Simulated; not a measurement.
The calculation used DFT PBE, scalar-relativistic, plane waves, PAW. Settings: cutoff 420 eV, Γ-centred meshes spaced at most about 0.3 Å⁻¹, and about 0.25 Å⁻¹ or finer for metals (2π included), Gaussian smearing. Spin is collinear.

Temperature and zero-point effects are left out.

Two forms of WBr4 were relaxed alike.

A. (parallel moments up to 2.0 μB)

```xyz
5
Lattice="6.0130 0.0000 0.0000 -3.0065 5.2074 0.0000 0.0000 0.0000 5.0984" Properties=species:S:1:pos:R:3 pbc="T T T"
W     0.0000    0.0000    0.0000
Br    3.0065    0.0000    0.0000
Br   -1.5033    2.6037    0.0000
Br    1.5033    2.6037    0.0000
Br    0.0000    0.0000    2.5492
```

B. (parallel moments up to 1.1 μB)

```xyz
5
Lattice="4.2109 2.4312 4.7051 -4.2109 2.4312 4.7051 0.0000 -4.8623 4.7051" Properties=species:S:1:pos:R:3 pbc="T T T"
W     0.0000    0.0000    7.6793
Br    0.0000    0.0000   10.0697
Br   -1.9556    1.1291    6.8860
Br    0.0000   -2.2582    6.8860
Br    1.9556    1.1291    6.8860
```

Question: Which form is favoured at zero pressure, and by what margin per atom?

Answer: B is lower, by 0.87 eV/atom. A has space group P6/mmm (No. 191), 31.9 Å³/atom and no gap on its mesh; B has space group R3m (No. 160), 57.8 Å³/atom and a gap of 0.95 eV. Counting Br atoms around W (those within 1.25 times the shortest such distance or 1.15 times the sum of covalent radii; a plus sign parts nearer from farther groups), A has W 2+6 and B has W 4. In A, around W lie 2 Br at 2.55 Å and 6 Br at 3.01 Å; Br on a site of symmetry mmm is surrounded by 2 W at 3.01 Å and 4 Br at 3.01 Å; Br on a site of symmetry 6/mmm has 2 W at 2.55 Å. In B, around W lie 4 Br at 2.39 Å; Br on a site of symmetry 3m has 1 W at 2.39 Å; Br on a site of symmetry m has 1 W at 2.39 Å. Both come from invented guesses. The lowest form computed isn't among them: it has space group C2/m (No. 12), 34.3 Å³/atom, is reached from a Materials Project cell and lies 152 meV/atom below the best shown.

No dispersion correction is applied, so the spacing and binding between layers, chains or molecules are poorly described (R3m), and this can change margins and order among such cells. These runs have no spin–orbit coupling, which can matter for W. Kohn–Sham gaps at this level usually fall short of measured ones. The magnetic state reached may not be the lowest. Cells relaxed within their symmetry can be saddle points. Some structure types and database cells were kept out of the candidates from the start, so a known form may be missing.
